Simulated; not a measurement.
The system is Cu3N.

```
Cu N
1.0
     3.80700    0.00000    0.00000
     0.00000    3.80700    0.00000
     0.00000    0.00000    3.80700
Cu N
3 1
Direct
  0.00000 0.00000 0.50000
  0.00000 0.50000 0.00000
  0.50000 0.00000 0.00000
  0.00000 0.00000 0.00000
```

- Program: an electronic-structure code
- Task: relaxation of cell and atoms
- Functional: PBEsol
- Potentials or basis: all-electron LAPW, scalar-relativistic
- Basis error allowed: 0.002 eV/atom
- k mesh: 7 × 7 × 7
- Occupations: fermi-dirac, width 0.05 eV
- Spin: no spin polarisation

At the start: volume 13.79 Å³/atom.

**Question.** How do energy, volume and symmetry change on relaxing?

**Answer.** Over 5 steps the energy falls by 6.3 meV/atom and the volume is 13.33 Å³/atom (-3.3 %); space group Pm-3m (No. 221, to 0.05 Å).

The path:
| step | energy change (eV) | largest force (eV/Å) | volume (Å³) |
| --- | --- | --- | --- |
| 1 | 0.0000 | 0.0000 | 55.18 |
| 2 | -0.0170 | 0.0000 | 54.36 |
| 3 | -0.0251 | 0.0000 | 53.26 |
| 4 | -0.0252 | 0.0000 | 53.33 |
| 5 | -0.0252 | 0.0000 | 53.33 |

Final structure:
```xyz
4
Lattice="3.7641 0.0000 0.0000 0.0000 3.7641 0.0000 0.0000 0.0000 3.7641" Properties=species:S:1:pos:R:3 pbc="T T T"
Cu    0.0000    0.0000    1.8821
Cu    0.0000    1.8821    0.0000
Cu    1.8821    0.0000    0.0000
N     0.0000    0.0000    0.0000
```

Time and hardware: the PBEsol cell relaxation behind this (4 atoms in its input) took 59 s on 2 threads of Intel Xeon at 2.5 GHz (Skylake/Cascade Lake), with a peak memory of 0.43 GiB. Command: `dft run input.yaml --threads 2 --pin off --max-ram 8192MiB --backend cpu --events-out ev --progress --plain --runs-dir out`. The host was shared, so the time is rough. The program was a development build.
